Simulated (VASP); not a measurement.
The system is CeO2.

```
Ce O
1.0
     0.00000    2.70365    2.70365
     2.70365    0.00000    2.70365
     2.70365    2.70365    0.00000
Ce O
1 2
Direct
  0.00000 0.00000 0.00000
  0.75000 0.75000 0.75000
  0.25000 0.25000 0.25000
```

* Program: VASP 6.6.1
* Task: single point
* Functional: PBEsol
* Potentials or basis: VASP PAW PBE potentials, release 64 (Ce, O)
* Cutoff: 520 eV
* k mesh: 9 × 9 × 9
* Occupations: fermi-dirac, width 0.05 eV
* Spin: collinear spin, ferromagnetic start
* Starting moments: [1.0, 0.0, 0.0] μB

On this cell: pressure -1.0 GPa; largest force zero by symmetry; net moment 0.00 μB per cell; band gap on the k mesh 2.02 eV, indirect (least direct gap 2.08 eV).

The same run follows on a disturbed copy (atoms moved at random, drawn with an rms of 0.05 Å):

```xyz
3
Lattice="0.0000 2.7037 2.7037 2.7037 0.0000 2.7037 2.7037 2.7037 0.0000" Properties=species:S:1:pos:R:3 pbc="T T T"
Ce    0.0217    0.0165   -0.1210
O     4.0622    4.0869    4.0675
O     1.3431    1.3605    1.3342
```

Question: What does the disturbed cell give?

Answer: The energy moves by +19.0 meV/atom; pressure 0.1 GPa; largest force 0.881 eV/Å; net moment 0.00 μB per cell; band gap on the k mesh 2.03 eV, indirect (least direct gap 2.08 eV).

Forces on the atoms (eV/Å):
```
Ce  -0.141  0.038  0.869
O   -0.020 -0.119 -0.597
O    0.161  0.081 -0.272
```

Stress tensor (GPa, compression positive):
```
 0.25  0.23  0.05
 0.23  0.28  0.11
 0.05  0.11 -0.13
```

Caveats: the magnetic or orbital state may not be the lowest; the PAW data sets were made with another functional, which shifts forces and pressure a little; spin-orbit coupling is left out, which moves the levels of the heavy elements; an odd mesh through Γ misses points on the zone boundary, where band edges often lie; without U or exact exchange the f levels are misplaced, which can shift volumes.

Timing: of two timed runs behind this (PBEsol single point; inputs of 3 atoms), the shorter took 51 s of wall time and the longer 6.6 min, on one MPI rank of Intel Xeon 6975P-C (Granite Rapids). Launch command: `mpirun -np 1 vasp_std > vasp.out`. The hosts were shared, so the times are rough.
